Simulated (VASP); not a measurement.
# AgBr: G0W0 on PBE, by tags set and frequency points

AgBr, Fm-3m (no. 225), 2 atoms in the cell. PBE, GW; PAW potentials Ag_GW, Br_GW (PBE set).

| Tags set | Frequency points | Quasiparticle gap on the mesh (eV) | Gap of the starting point on the mesh (eV) | Quasiparticle gap at the zone centre (eV) | Starting gap at the zone centre (eV) | Correction of the gap between the band edges on the mesh (eV) | Time (s) |
|---|---|---|---|---|---|---|---|
| NOMEGA = 48, OMEGAMAX left out | 48 | 1.90 | 0.64 | 3.68 | 2.58 | 1.26 | 66 |
| NOMEGA = 48, OMEGAMAX = 30 | 48 | 1.95 | 0.64 | 3.73 | 2.58 | 1.31 | 66 |
| NOMEGA = 96, OMEGAMAX left out | 96 | 1.88 | 0.64 | 3.66 | 2.58 | 1.24 | 65 |
| NOMEGA = 96, OMEGAMAX = 30 | 96 | 1.90 | 0.64 | 3.67 | 2.58 | 1.26 | 68 |
| NOMEGA = 96, OMEGAMAX = 20 | 96 | 1.88 | 0.64 | 3.66 | 2.58 | 1.24 | 64 |
| NOMEGA = 96, OMEGAMAX = 60 | 96 | 1.96 | 0.64 | 3.73 | 2.58 | 1.32 | 65 |
| NOMEGA = 200, OMEGAMAX left out | 200 | 1.89 | 0.64 | 3.65 | 2.58 | 1.25 | 67 |
| NOMEGA = 200, OMEGAMAX = 30 | 200 | 1.88 | 0.64 | 3.65 | 2.58 | 1.24 | 74 |

Limits: the gaps are those between levels on the mesh, so a band edge that lies off it isn't seen.

## Input of the first row

INCAR.step1:
```
SYSTEM = AgBr
PREC     = Accurate       ! precision mode
ENCUT    = 300            ! plane-wave cutoff, eV
ISMEAR   = 0              ! smearing method
SIGMA    = 0.05           ! smearing width, eV
LASPH    = .True.         ! aspherical terms in the spheres
LREAL    = .False.        ! projectors in reciprocal space
GGA      = PE             ! functional
ALGO     = Normal         ! electronic algorithm
EDIFF    = 1E-8           ! SCF threshold, eV
NELM     = 150            ! most SCF steps
LWAVE    = .True.         ! write WAVECAR
LCHARG   = .False.        ! write CHGCAR
KPAR     = 4             
```

INCAR.step2, as INCAR.step1 but for:
```
- ALGO = Normal
- NELM = 150
+ ALGO = Exact
+ NELM = 1
+ ISTART = 1
+ NBANDS = 228
+ LOPTICS = .True.
```

INCAR.step3, as INCAR.step2 but for:
```
- ALGO = Exact
- NELM = 1
- EDIFF = 1E-8
- LWAVE = .True.
- LOPTICS = .True.
+ ALGO = EVGW0
+ NBANDSGW = 13
+ ENCUTGW = 160
+ NOMEGA = 48
+ PRECFOCK = Fast
+ LWAVE = .False.
+ NELMGW = 1
```

KPOINTS:
```
k-points
0
Gamma
  4 4 4
```

POSCAR:
```
AgBr
1.0
    0.0000000000      2.8701500000      2.8701500000
    2.8701500000      0.0000000000      2.8701500000
    2.8701500000      2.8701500000      0.0000000000
Ag Br
1 1
Direct
    0.0000000000      0.0000000000      0.0000000000
    0.5000000000      0.5000000000      0.5000000000
```

Commands (each step's output is kept before the next begins):
```
cat potpaw_PBE.64/Ag_GW/POTCAR potpaw_PBE.64/Br_GW/POTCAR > POTCAR
cp INCAR.step1 INCAR
mpirun -np 4 vasp_std > vasp.out
cp INCAR.step2 INCAR
mpirun -np 4 vasp_std > vasp.out
cp INCAR.step3 INCAR
mpirun -np 4 vasp_std > vasp.out
```

Changes of the last row against the first:
```
(step 3)
- NOMEGA = 48
+ NOMEGA = 200
+ OMEGAMAX = 30
```

VASP 6.6.1 took 66 s on 4 cores (AMD EPYC 9R45 (Zen 5)), a shared host.
